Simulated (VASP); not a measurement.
Here is a VASP 6.6.1 calculation.

Contents of POSCAR:

```
CaF2
1.0
    3.7495730000      0.0000000000      0.0000000000
    0.0000000000      3.7495730000      0.0000000000
    0.0000000000      0.0000000000      3.0228940000
Ca F
1 2
Direct
    0.0000000000      0.0000000000      0.5000000000
    0.0000000000      0.5000000000      0.0000000000
    0.5000000000      0.0000000000      0.0000000000
```

The input INCAR.step1:

```
SYSTEM = CaF2
ALGO = Normal
EDIFF = 1E-4
ENCUT = 520
GGA = PE
ISMEAR = 0
LASPH = .True.
LCHARG = .False.
LREAL = .False.
LWAVE = .True.
NBANDS = 19
NELM = 100
PREC = Accurate
SIGMA = 0.01
```

INCAR.step2

```
SYSTEM = CaF2
ALGO = Normal
EDIFF = 1E-6
ENCUT = 520
ISIF = 2
ISMEAR = 0
ISTART = 1
LASPH = .True.
LCHARG = .False.
LMIXTAU = .True.
LREAL = .False.
LWAVE = .False.
METAGGA = R2SCAN
NBANDS = 19
NELM = 100
PREC = Accurate
SIGMA = 0.01
```

File KPOINTS:

```
k-points
0
Gamma
  5 5 6
  0 0 0
```

Potentials or basis: VASP PAW PBE potentials, release 64 (Ca_sv, F).

Command:

```console
$ cat potpaw_PBE.64/Ca_sv/POTCAR potpaw_PBE.64/F/POTCAR > POTCAR
$ cp INCAR.step1 INCAR
$ mpirun -np 1 vasp_std > vasp.out
$ cp INCAR.step2 INCAR
$ mpirun -np 1 vasp_std > vasp.out
```

Estimate the band gap on the k mesh.

5.90 eV, indirect (least direct gap 6.40 eV).

Predict the pressure.

-2.9 GPa.

Stress tensor (GPa, compression positive):
```
-2.88  0.00  0.00
 0.00 -2.88  0.00
 0.00  0.00 -3.03
```

Caveat: the PAW data sets were made with another functional, which shifts forces and pressure a little; an odd mesh through Γ misses points on the zone boundary, where band edges often lie.

Run time: the r2SCAN single point behind this (3 atoms in its input) took 40 s of wall time on one MPI rank of Intel Xeon Platinum 8559C (Emerald Rapids). The host was shared with other jobs.
